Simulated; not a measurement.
# MoS2 with Te replacing S: Gradients around a point defect

Defect: Te replacing S, neutral cell, 54 atoms; a supercell of MoS2 (space group P6_3/mmc) built from a COD entry, with the ions relaxed around the defect (PBE).

```
Mo Te S
1.0
     9.50700    0.00000    0.00000
    -4.75350    8.23330    0.00000
     0.00000    0.00000   12.32400
Mo Te S
18 1 35
Direct
  0.11111 0.22222 0.24835
  0.11086 0.55581 0.24788
  0.11086 0.88839 0.24788
  0.44495 0.22247 0.24788
  0.44495 0.55581 0.24788
  0.44444 0.88889 0.24824
  0.77753 0.22247 0.24788
  0.77778 0.55556 0.24832
  0.77753 0.88839 0.24788
  0.22461 0.10872 0.75272
  0.22461 0.44923 0.75272
  0.22220 0.77777 0.75418
  0.55557 0.11114 0.75418
  0.55595 0.44464 0.75299
  0.55557 0.77777 0.75418
  0.88411 0.10872 0.75272
  0.88869 0.44464 0.75299
  0.88869 0.77738 0.75299
  0.11111 0.22222 0.59519
  0.11115 0.55818 0.62639
  0.11115 0.88630 0.62639
  0.44703 0.22218 0.62639
  0.44703 0.55818 0.62639
  0.44444 0.88889 0.62741
  0.77515 0.22218 0.62639
  0.77778 0.55556 0.62619
  0.77515 0.88630 0.62639
  0.22213 0.11120 0.12144
  0.22213 0.44427 0.12144
  0.22235 0.77784 0.12129
  0.55549 0.11098 0.12129
  0.55587 0.44460 0.12134
  0.55549 0.77784 0.12129
  0.88907 0.11120 0.12144
  0.88873 0.44460 0.12134
  0.88873 0.77747 0.12134
  0.11111 0.22222 0.87477
  0.11033 0.55529 0.88026
  0.11033 0.88837 0.88026
  0.44496 0.22301 0.88026
  0.44496 0.55529 0.88026
  0.44444 0.88889 0.88085
  0.77805 0.22301 0.88026
  0.77778 0.55556 0.87970
  0.77805 0.88837 0.88026
  0.22304 0.11030 0.37402
  0.22304 0.44607 0.37402
  0.22210 0.77772 0.37492
  0.55562 0.11123 0.37492
  0.55575 0.44454 0.37501
  0.55562 0.77772 0.37492
  0.88726 0.11030 0.37402
  0.88879 0.44454 0.37501
  0.88879 0.77759 0.37501
```

Sites (sets of like atoms) are named by element and the number of their first atom in this list.

The defect sits at fractional position (0.1111, 0.2222, 0.5952).

Computed with an electronic-structure code: DFT, PBE, plane waves and PAW, scalar-relativistic, 420 eV cutoff, Γ-centred 3×3×2 k-points, Fermi–Dirac smearing 0.01 eV.

Conventions: |V_zz| ≥ |V_yy| ≥ |V_xx|, η = (V_xx − V_yy)/V_zz, C_Q = eQV_zz/h.

Moments used: Q(95Mo) = -22.00 mb; Q(33S) = -69.40 mb. A dash for C_Q marks nuclei without such a moment.

The last gradient column comes from a run on the pure host: its own cell of 6 atoms at the same lattice, PBE, 12×12×3 k-points, ions relaxed with PBE. Small differences can come from the two k-meshes.

**Question.** List the sites by distance from the defect with their parameters.

**Answer.** The run is not spin-polarised.

```
site  atoms alike  distance (Å)  V_zz (10²¹ V/m²)     η  C_Q (MHz)  V_zz (η) in the pure host
  Te            1          0.00            -13.42  0.00          –             S -5.30 (0.00)
Mo10            3          2.69             -6.80  0.05       3.62               -7.62 (0.00)
 S20            6          3.22             -5.54  0.16       9.30               -5.30 (0.00)
 S46            3          3.29             -4.84  0.05       8.12               -5.30 (0.00)
 S37            1          3.45             -5.64  0.00       9.46               -5.30 (0.00)
Mo14            3          4.15             -7.39  0.10       3.93               -7.62 (0.00)
 Mo1            1          4.27             -7.69  0.00       4.09               -7.62 (0.00)
 S50            3          4.56             -5.35  0.04       8.98               -5.30 (0.00)
 S38            6          4.73             -5.04  0.14       8.45               -5.30 (0.00)
Mo12            3          5.22             -7.59  0.14       4.04               -7.62 (0.00)
 Mo2            6          5.33             -7.64  0.01       4.06               -7.62 (0.00)
 S26            1          5.50             -5.30  0.00       8.90               -5.30 (0.00)
 Mo6            2          6.96             -7.72  0.00       4.11               -7.62 (0.00)
 S30            3          7.59             -5.29  0.03       8.87               -5.30 (0.00)
```

The nearest sites are listed, then the nearest (where missing) and the farthest of each element: 14 of 20 sites, with |V_zz| up to 5.35 on the others.

Against the pure host, among the host's own atoms, the gradient tensor moves most on Mo10 at 2.69 Å, by 1.38 along its most changed direction (V_zz from -7.62 to -6.80); on S30, the farthest listed (7.59 Å), it moves by 0.08.

The impurity has 3 Mo at 2.69 Å.

The defect repeats with the cell of 54 atoms, so it feels its images. Mo12, S26, Mo6 and S30 lie about as near to a second image as to the first, so V_zz and η there (zeros too) aren't those beside a lone defect. The relaxation keeps the site symmetry 3m of the start, so the impurity can move only along its axis; a start off the site could end lower. Without spin–orbit coupling the gradients at and beside Te can be off by some per cent, at some sites by more.

Cost: of two timed runs behind this (inputs of 6 to 54 atoms), the shorter took 98 s of wall time and the longer 6.1 min, on 1 to 4 threads of Arm Neoverse N1 or Arm Neoverse V2. Launch command of the longer: `dft run input.yaml --threads 4 --pin off --max-ram 8192MiB --backend cpu --events-out ev --progress --plain --runs-dir out`. The machines were shared, and the program was a development build.
